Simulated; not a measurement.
Computed with an electronic-structure code, DFT r2SCAN, scalar-relativistic, plane waves, PAW. Settings: cutoff 500 eV, Γ-centred meshes no coarser than 0.19 Å⁻¹ for metals and 0.3 Å⁻¹ for insulators (2π included), Gaussian smearing.

Temperature and zero-point effects are left out. The comparison covers the computed candidates alone. No dispersion correction is applied, so the spacing between layers, chains or molecules is poorly fixed, and with it the volume and density (ZrSeS P3m1). No run is spin-polarised.

(1) Which of these relaxed structures of ZrSeS is the lowest in energy?
A. Space group P3m1 (No. 156), trigonal, a = 3.750 Å, c = 6.267 Å. Zr is coordinated by 3 S at 2.57 Å and 3 Se at 2.70 Å; around Se lie 3 Zr at 2.70 Å; S is coordinated by 3 Zr at 2.57 Å.
B. Space group P2_13 (No. 198), cubic, a = 6.517 Å. Zr has 3 S at 2.49 Å, 1 Se at 2.78 Å and 3 Se at 2.98 Å; around Se lie 1 Zr at 2.78 Å, 3 Zr at 2.98 Å and 6 S at 3.29–3.36 Å; S has 3 Zr at 2.49 Å.

## Answers

(1) A. The P3m1 (No. 156) one; the other lies 179 meV/atom higher.

Cost: 6 of the runs behind this (r2SCAN cell relaxation; inputs of 3 to 32 atoms) needed 28 s to 7.3 min of wall time each (median 2 min), on 1 to 2 threads of Arm Neoverse V2 (where recorded). Some hosts were shared, so the times are rough. The program was a development build.
